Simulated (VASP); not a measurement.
Write the native input for VASP 6.6.1 that does the following.

```yaml
Task: single point
Functional: PBEsol
Potentials_or_basis: VASP PAW PBE potentials, release 64 (Ca_sv, Cl, F)
Cutoff: 520 eV
k_mesh: 6 × 6 × 4
Occupations: tetrahedron
Spin: no spin polarisation
Dipole_correction: no
Further_INCAR_settings: ALGO = Fast; EDIFF = 1e-07; NBANDS = 33
```

The structure of CaClF lies in POSCAR:

```
CaClF
1.0
    3.8456199219      0.0000000000      0.0000000000
    0.0000000000      3.8456199219      0.0000000000
    0.0000000000      0.0000000000      6.7625804480
Ca Cl F
2 2 2
Direct
    0.5000000000      0.0000000000      0.1953888629
    0.0000000000      0.5000000000      0.8046111371
    0.5000000000      0.0000000000      0.6433394313
    0.0000000000      0.5000000000      0.3566605687
    0.0000000000      0.0000000000      0.0000000000
    0.5000000000      0.5000000000      0.0000000000
```

One way to write it, as run:

INCAR

```
SYSTEM = CaClF
ALGO = Fast
EDIFF = 1E-7
ENCUT = 520
GGA = PS
ISIF = 2
ISMEAR = -5
LASPH = .True.
LCHARG = .True.
LELF = .True.
LREAL = .False.
LVHAR = .True.
LWAVE = .False.
NBANDS = 33
NELM = 100
PREC = Accurate
SIGMA = 0.02
```

KPOINTS

```
k-points
0
Gamma
  6 6 4
  0 0 0
```

Potentials or basis: VASP PAW PBE potentials, release 64 (Ca_sv, Cl, F).

Command:

```console
$ cat potpaw_PBE.64/Ca_sv/POTCAR potpaw_PBE.64/Cl/POTCAR potpaw_PBE.64/F/POTCAR > POTCAR
$ mpirun -np 1 vasp_std > vasp.out
```

It gave:

```yaml
Pressure: 0.2 GPa
Largest_force: 0.047 eV/Å
Band_gap_on_the_k_mesh: 5.53 eV, direct
```

Caveat: the PAW data sets were made with another functional, which shifts forces and pressure a little.

Wall time 2.5 min on 1 thread of Intel(R) Xeon(R) Platinum 8488C (Sapphire Rapids), with other jobs on the host, peak memory 0.25 GiB.
